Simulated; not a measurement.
**Calculated Ba-137 nuclear quadrupole resonance for Ba3Sn5**

Cell: a computed structure from the Materials Project (it need not be an observed phase), taken as it stands.

Space group Cmcm (No. 63); a = 11.1587, b = 9.1509, c = 11.2560 Å.

| site | Wyckoff | site symmetry | x | y | z |
| --- | --- | --- | --- | --- | --- |
| Ba1 | 8e | 2.. | 0.7068 | 0.0000 | 0.5000 |
| Ba5 | 4c | m2m | 0.5000 | 0.3506 | 0.7500 |
| Sn7 | 8f | m.. | 0.5000 | 0.3025 | 0.4378 |
| Sn11 | 8g | ..m | 0.3092 | 0.7139 | 0.7500 |
| Sn13 | 4c | m2m | 0.5000 | 0.0535 | 0.2500 |

One atom of each set is listed; the run and its k-mesh use a cell of 16 atoms with edges of 7.22, 7.22, 11.26 Å.

Method: Kohn–Sham DFT, r2SCAN, plane waves and PAW, scalar-relativistic, 500 eV cutoff, Γ-centred 5×5×3 k-points, Fermi–Dirac smearing 0.05 eV.

Ba-137: I = 3/2, Q = 236.0 mb (year-2017 value). Static lattice, zero field.

Problem. At which frequencies do the Ba-137 NQR lines lie?

Solution. For I = 3/2 there is one line, ν = (|C_Q|/2)(1 + η²/3)^½.

```json
{"site": "Ba1", "atoms": "4", "V_zz (10²¹ V/m²)": "1.92", "C_Q (MHz)": "11.0", "η": "0.36", "line frequencies (MHz)": "5.60"}
{"site": "Ba5", "atoms": "2", "V_zz (10²¹ V/m²)": "2.13", "C_Q (MHz)": "12.1", "η": "0.21", "line frequencies (MHz)": "6.11"}
```

Problem. And for 135Ba (I = 3/2, Q = 153.0 mb) on Ba5?

Solution. C_Q scales with Q to 7.87 MHz, with lines at 3.96 MHz.

With no gap above 0.1 eV, as in a metal, the gradients can converge slowly in k. Without spin–orbit coupling (the program notes it for Ba and Sn) the gradients can shift by some per cent, and by up to a factor of two, as the program warns.

The run took 3.6 min of wall time (3.6 min of CPU time) and 2.5 GiB at its peak, on 1 thread of Arm Neoverse V2 (aarch64; 8 cores open to the job, memory cap 3.0 GiB, no GPU), a shared host with a load of 0.3 a core.
